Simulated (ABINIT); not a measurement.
# SiO2: single point with PBE

The system is SiO2.

```
Si O
1.0
     4.23317    0.00000    0.00000
     0.00000    4.23317    0.00000
     0.00000    0.00000    2.69349
Si O
2 4
Direct
  0.00000 0.00000 0.00000
  0.50000 0.50000 0.50000
  0.80684 0.19316 0.50000
  0.30684 0.30684 0.00000
  0.19316 0.80684 0.50000
  0.69316 0.69316 0.00000
```

The cell comes from a database or a generator and needn't be the stable form of this composition.

```
Program             : ABINIT 10.8.3 (patched build)
Task                : single point
Functional          : PBE
Potentials or basis : PseudoDojo NC SR PBE v0.4.1 standard
Cutoff              : 952 eV
k mesh              : 4 × 4 × 8
Occupations         : fermi-dirac, width 0.05 eV
Spin                : no spin polarisation
```

```
Largest force                                         : 0.029 eV/Å
Band gap on the k mesh                                : 5.08 eV, direct
Valence electrons inside the program's atomic spheres : Si 1.98, 1.97; O 6.54, 6.53
```

Forces on the atoms (eV/Å):
```
Si   0.000  0.000  0.000
Si   0.000  0.000  0.000
O    0.020 -0.020  0.000
O    0.020  0.020  0.000
O   -0.020  0.020  0.000
O   -0.020 -0.020  0.000
```

Levels at points of the mesh, in eV from the valence-band top:
```csv
k point,band 12,band 13,band 14,band 15,band 16,band 17,band 18,band 19,band 20
"(0.00, 0.00, 0.00)",-3.04,-2.50,-0.85,-0.85,0.00,5.08,6.62,8.33,8.33
"(0.50, 0.00, 0.00)",-3.68,-2.63,-2.63,-1.04,-1.04,7.32,7.32,8.92,8.92
"(0.50, 0.50, 0.00)",-3.15,-2.53,-2.53,-2.15,-2.15,7.04,7.04,9.81,9.81
"(0.00, 0.00, 0.50)",-4.46,-2.86,-2.86,-2.55,-2.55,8.66,8.66,12.27,12.35
"(0.50, 0.00, 0.50)",-3.80,-2.21,-2.21,-1.66,-1.66,8.45,8.45,9.52,9.52
"(0.50, 0.50, 0.50)",-4.34,-1.72,-1.72,-1.46,-1.46,6.85,6.85,10.75,10.75
```

It took 55 s on 1 thread of Intel(R) Xeon(R) Platinum 8488C (Sapphire Rapids), with other jobs on the host, peak memory 0.09 GiB.

 PBE gaps usually lie below the measured ones, often by a third to a half.
